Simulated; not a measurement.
The system is MnAu.

```
Au Mn
1.0
     3.20776    0.00000    0.00000
     0.00000    3.20776    0.00000
     0.00000    0.00000    3.20776
Au Mn
1 1
Cartesian
  0.0000 0.0000 0.0000
  1.6039 1.6039 1.6039
```

The cell comes from a database or a generator and needn't be the stable form of this composition.

Base run:

| Property | Result |
| --- | --- |
| Program | unnamed code |
| Functional | PBEsol |
| Potentials or basis | built-in PAW |
| Cutoff | 420 eV (not typed: the program's choice for these potentials) |
| k mesh | 8 × 8 × 8 |
| Occupations | fermi-dirac, width 0.05 eV |
| Spin | no spin polarisation |

Its results: band gap on the k mesh none (metal or under the smearing width); pressure -24.5 GPa.

Q: The run is repeated on the same cell with these changes: spin from no spin polarisation to collinear spin, random start. What comes out?

A: Band gap on the k mesh none (metal or under the smearing width); pressure -6.1 GPa; net moment 4.06 μB per cell; site moments Au +0.08; Mn +3.88 μB.

Caveats: the PAW data sets come from PBE, with cores solved anew for the run's functional, which leaves a small shift of forces and pressure.

Of two timed runs behind this (PBEsol single point; inputs of 2 atoms), the shorter took 1.2 s of wall time and the longer 3.5 s, on 2 threads of Arm Neoverse V1. Launch command: `dft run input.yaml --threads 2 --pin off --max-ram 5632MiB --backend cpu --events-out ev --progress --plain --runs-dir out`. The hosts were shared with other jobs. The program was a development build.
